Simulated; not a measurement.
SrCo2As2:

```xyz
5
Lattice="-1.9908 1.9908 5.7244 1.9908 -1.9908 5.7244 1.9908 1.9908 -5.7244" Properties=species:S:1:pos:R:3 pbc="T T T"
Sr    0.0000    0.0000    0.0000
As    0.0000    0.0000    7.4262
As    0.0000    0.0000    4.0226
Co    1.9908    0.0000    2.8622
Co    0.0000    1.9908    2.8622
```

The cell is a database's computed one.

| Property | Result |
| --- | --- |
| Program | unnamed code |
| Task | single point |
| Functional | PBE |
| Potentials or basis | built-in PAW |
| Cutoff | 420 eV (not typed: the program's choice for these potentials) |
| k mesh | 9 × 9 × 9 |
| Occupations | fermi-dirac, width 0.05 eV |
| Spin | collinear spin, ferromagnetic start |
| Starting moments | [0.0, 0.0, 0.0, 2.0, 2.0] μB |

On this cell: pressure 2.1 GPa; largest force 0.554 eV/Å; net moment 1.12 μB per cell; site moments Sr +0.01; As +0.00; Co +0.55 μB; band gap on the k mesh none (metal or under the smearing width).

The same run follows on a disturbed copy (atoms moved at random, drawn with an rms of 0.05 Å):

```
Sr As Co
1.0
    -1.99076    1.99076    5.72436
     1.99076   -1.99076    5.72436
     1.99076    1.99076   -5.72436
Sr As Co
1 2 2
Direct
  0.98942 0.00411 0.99038
  0.63697 0.65462 0.99440
  0.34514 0.34158 0.99068
  0.25126 0.76074 0.50864
  0.74699 0.24178 0.48766
```

Q: What changes?

A: The energy (extrapolated to zero smearing) moves by +16.3 meV/atom; pressure 3.2 GPa; largest force 1.295 eV/Å; net moment 1.14 μB per cell; site moments Sr +0.01; As +0.00; Co +0.55 μB; band gap on the k mesh none (metal or under the smearing width).

Forces on the atoms (eV/Å):
```
Sr  -0.025  0.059 -0.047
As  -0.534  0.385 -0.623
As   0.692 -0.078  1.092
Co  -0.729 -0.391 -0.304
Co   0.596  0.025 -0.117
```

Stress tensor (GPa, compression positive):
```
 3.60  0.01  2.12
 0.01  2.89 -0.79
 2.12 -0.79  3.09
```

Cost: of two timed runs behind this (PBE single point; inputs of 5 atoms), the shorter needed 16 s of wall time and the longer 3.3 min, on 2 threads of AMD EPYC 9B14 (Zen 4). Launch command: `dft run input.yaml --threads 2 --pin off --max-ram 5120MiB --backend cpu --events-out ev --progress --plain --runs-dir out`. The hosts were shared, and the program was a development build.
